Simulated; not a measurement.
Input, command and steps of a relaxation.

```yaml
crystal:
  lattice:
    - [3.4366969901, 0.0, 0.0]
    - [0.0, 4.5256198536, 0.0]
    - [0.0, 0.0, 26.1046883231]
  atoms:
    - { symbol: Be, position: [0.5, 0.75, 0.2873047135] }
    - { symbol: Be, position: [0.5, 0.25, 0.2873047135] }
    - { symbol: Be, position: [0.0, 0.0, 0.3123276884] }
    - { symbol: Be, position: [0.5, 0.0, 0.3623736382] }
    - { symbol: Hf, position: [0.0, 0.5, 0.3623736382] }
    - { symbol: Be, position: [0.0, 0.0, 0.4124195879] }
    - { symbol: Be, position: [0.5, 0.25, 0.4374425628] }
    - { symbol: Be, position: [0.5, 0.75, 0.4374425628] }
    - { symbol: Be, position: [0.0, 0.5, 0.4624655377] }
    - { symbol: Be, position: [0.5, 0.5, 0.5125114874] }
    - { symbol: Hf, position: [0.0, 0.0, 0.5125114874] }
    - { symbol: Be, position: [0.0, 0.5, 0.5625574372] }
    - { symbol: Be, position: [0.5, 0.75, 0.5875804121] }
    - { symbol: Be, position: [0.5, 0.25, 0.5875804121] }
    - { symbol: Be, position: [0.0, 0.0, 0.612603387] }
    - { symbol: Be, position: [0.5, 0.0, 0.6626493367] }
    - { symbol: Hf, position: [0.0, 0.5, 0.6626493367] }
    - { symbol: Be, position: [0.0, 0.0, 0.7126952865] }
basis:
  ecutwfc: 420
kpoints:
  mp_grid: { grid: [10, 8, 1] }
hamiltonian:
  xc: pbe
scf:
  occupations: { method: gaussian, width: 0.1 }
output:
  forces: true
  eigenvalues: true
  write_density: true
  write_potential: true
  elf: true
  volumetric_format: npy
relax:
  adjacent_minimum: "off"
  f_tol: 0.02
  max_steps: 60
efield:
  axis: 3
  dipole_correction: true
  ramp_width: 0.04
```

```bash
dft run input.yaml --threads 4 --pin off --max-ram 10240MiB --backend cpu --events-out ev --progress --plain --runs-dir out
```

Method: DFT PBE, scalar-relativistic, plane waves, PAW.

Of 5 frames 5 are shown, positions in Å and forces in eV/Å; the SCF threshold varies from step to step.

```xyz
18
Lattice="3.4367 0.0000 0.0000 0.0000 4.5256 0.0000 0.0000 0.0000 26.1047" Properties=species:S:1:pos:R:3:forces:R:3 pbc="T T T" step=1 free_energy_over_end_meV_per_atom=22.27
Be    1.7183    3.3942    7.5000    0.0000   -0.0550    0.8930
Be    1.7183    1.1314    7.5000    0.0000    0.0550    0.8930
Be    0.0000    0.0000    8.1532    0.0000    0.0000   -0.2260
Be    1.7183    0.0000    9.4597    0.0000    0.0000   -0.1660
Hf    0.0000    2.2628    9.4597    0.0000    0.0000   -1.5950
Be    0.0000    0.0000   10.7661    0.0000    0.0000    0.0580
Be    1.7183    1.1314   11.4193    0.0000   -0.0090    0.0330
Be    1.7183    3.3942   11.4193    0.0000    0.0090    0.0330
Be    0.0000    2.2628   12.0725    0.0000    0.0000    0.1110
Be    1.7183    2.2628   13.3790    0.0000    0.0000   -0.0650
Hf    0.0000    0.0000   13.3790    0.0000    0.0000    0.1010
Be    0.0000    2.2628   14.6854    0.0000    0.0000   -0.1480
Be    1.7183    3.3942   15.3386    0.0000   -0.1280    0.0600
Be    1.7183    1.1314   15.3386    0.0000    0.1280    0.0600
Be    0.0000    0.0000   15.9918    0.0000    0.0000    0.1020
Be    1.7183    0.0000   17.2983    0.0000    0.0000    0.3460
Hf    0.0000    2.2628   17.2983    0.0000    0.0000    0.1630
Be    0.0000    0.0000   18.6047    0.0000    0.0000   -0.6530
18
Lattice="3.4367 0.0000 0.0000 0.0000 4.5256 0.0000 0.0000 0.0000 26.1047" Properties=species:S:1:pos:R:3:forces:R:3 pbc="T T T" step=2 free_energy_over_end_meV_per_atom=5.70
Be    1.7183    3.3799    7.6184    0.0000   -0.0420    0.3310
Be    1.7183    1.1457    7.6184    0.0000    0.0420    0.3310
Be    0.0000    0.0000    8.1517    0.0000    0.0000   -0.1640
Be    1.7183    0.0000    9.4713    0.0000    0.0000   -0.3080
Hf    0.0000    2.2628    9.2641    0.0000    0.0000    0.5910
Be    0.0000    0.0000   10.7618    0.0000    0.0000   -0.1380
Be    1.7183    1.1326   11.4144    0.0000   -0.0520   -0.0260
Be    1.7183    3.3930   11.4144    0.0000    0.0520   -0.0260
Be    0.0000    2.2628   12.0600    0.0000    0.0000   -0.2260
Be    1.7183    2.2628   13.3714    0.0000    0.0000   -0.1530
Hf    0.0000    0.0000   13.3895    0.0000    0.0000   -0.1750
Be    0.0000    2.2628   14.6744    0.0000    0.0000    0.0670
Be    1.7183    3.3865   15.3479    0.0000   -0.0680    0.0290
Be    1.7183    1.1391   15.3479    0.0000    0.0680    0.0290
Be    0.0000    0.0000   16.0025    0.0000    0.0000    0.1290
Be    1.7183    0.0000   17.3084    0.0000    0.0000    0.1970
Hf    0.0000    2.2628   17.3141    0.0000    0.0000   -0.1240
Be    0.0000    0.0000   18.5327    0.0000    0.0000   -0.3590
18
Lattice="3.4367 0.0000 0.0000 0.0000 4.5256 0.0000 0.0000 0.0000 26.1047" Properties=species:S:1:pos:R:3:forces:R:3 pbc="T T T" step=3 free_energy_over_end_meV_per_atom=1.58
Be    1.7183    3.3652    7.8119    0.0000   -0.1910   -0.2520
Be    1.7183    1.1604    7.8119    0.0000    0.1910   -0.2520
Be    0.0000    0.0000    8.2457    0.0000    0.0000    0.0920
Be    1.7183    0.0000    9.4944    0.0000    0.0000    0.3020
Hf    0.0000    2.2628    9.3994    0.0000    0.0000   -0.2910
Be    0.0000    0.0000   10.7525    0.0000    0.0000   -0.1010
Be    1.7183    1.1217   11.3988    0.0000    0.0840    0.1210
Be    1.7183    3.4039   11.3988    0.0000   -0.0840    0.1210
Be    0.0000    2.2628   12.0177    0.0000    0.0000    0.1880
Be    1.7183    2.2628   13.3058    0.0000    0.0000    0.1770
Hf    0.0000    0.0000   13.3463    0.0000    0.0000   -0.0650
Be    0.0000    2.2628   14.6222    0.0000    0.0000   -0.0030
Be    1.7183    3.3782   15.3043    0.0000   -0.0020   -0.0240
Be    1.7183    1.1475   15.3043    0.0000    0.0020   -0.0240
Be    0.0000    0.0000   15.9659    0.0000    0.0000    0.0630
Be    1.7183    0.0000   17.2716    0.0000    0.0000   -0.1510
Hf    0.0000    2.2628   17.2333    0.0000    0.0000    0.0480
Be    0.0000    0.0000   18.3785    0.0000    0.0000    0.0520
18
Lattice="3.4367 0.0000 0.0000 0.0000 4.5256 0.0000 0.0000 0.0000 26.1047" Properties=species:S:1:pos:R:3:forces:R:3 pbc="T T T" step=4 free_energy_over_end_meV_per_atom=0.03
Be    1.7183    3.3570    7.7590    0.0000    0.0100   -0.0020
Be    1.7183    1.1686    7.7590    0.0000   -0.0100   -0.0020
Be    0.0000    0.0000    8.2282    0.0000    0.0000    0.0300
Be    1.7183    0.0000    9.4966    0.0000    0.0000    0.0010
Hf    0.0000    2.2628    9.3703    0.0000    0.0000   -0.0290
Be    0.0000    0.0000   10.7524    0.0000    0.0000   -0.0770
Be    1.7183    1.1265   11.4171    0.0000    0.0130    0.0180
Be    1.7183    3.3991   11.4171    0.0000   -0.0130    0.0180
Be    0.0000    2.2628   12.0452    0.0000    0.0000    0.0000
Be    1.7183    2.2628   13.3368    0.0000    0.0000   -0.0160
Hf    0.0000    0.0000   13.3511    0.0000    0.0000    0.0370
Be    0.0000    2.2628   14.6341    0.0000    0.0000    0.0040
Be    1.7183    3.3791   15.3115    0.0000   -0.0040   -0.0040
Be    1.7183    1.1465   15.3115    0.0000    0.0040   -0.0040
Be    0.0000    0.0000   15.9777    0.0000    0.0000    0.0050
Be    1.7183    0.0000   17.2614    0.0000    0.0000    0.0080
Hf    0.0000    2.2628   17.2456    0.0000    0.0000    0.0080
Be    0.0000    0.0000   18.3886    0.0000    0.0000    0.0030
18
Lattice="3.4367 0.0000 0.0000 0.0000 4.5256 0.0000 0.0000 0.0000 26.1047" Properties=species:S:1:pos:R:3:forces:R:3 pbc="T T T" step=5 free_energy_over_end_meV_per_atom=0.00
Be    1.7183    3.3586    7.7571    0.0000   -0.0110   -0.0020
Be    1.7183    1.1670    7.7571    0.0000    0.0110   -0.0020
Be    0.0000    0.0000    8.2348    0.0000    0.0000   -0.0050
Be    1.7183    0.0000    9.4947    0.0000    0.0000   -0.0020
Hf    0.0000    2.2628    9.3659    0.0000    0.0000    0.0030
Be    0.0000    0.0000   10.7396    0.0000    0.0000    0.0170
Be    1.7183    1.1259   11.4181    0.0000    0.0090   -0.0040
Be    1.7183    3.3997   11.4181    0.0000   -0.0090   -0.0040
Be    0.0000    2.2628   12.0424    0.0000    0.0000    0.0030
Be    1.7183    2.2628   13.3352    0.0000    0.0000    0.0000
Hf    0.0000    0.0000   13.3516    0.0000    0.0000   -0.0060
Be    0.0000    2.2628   14.6368    0.0000    0.0000   -0.0030
Be    1.7183    3.3793   15.3121    0.0000   -0.0030    0.0040
Be    1.7183    1.1463   15.3121    0.0000    0.0030    0.0040
Be    0.0000    0.0000   15.9804    0.0000    0.0000   -0.0010
Be    1.7183    0.0000   17.2653    0.0000    0.0000    0.0010
Hf    0.0000    2.2628   17.2490    0.0000    0.0000   -0.0020
Be    0.0000    0.0000   18.3930    0.0000    0.0000   -0.0020
```

The run took 3 min on 4 threads of Arm Neoverse V1 (shared host), peak memory 1.4 GiB.

Spin-orbit coupling is left out, which matters for the bands of heavy elements.
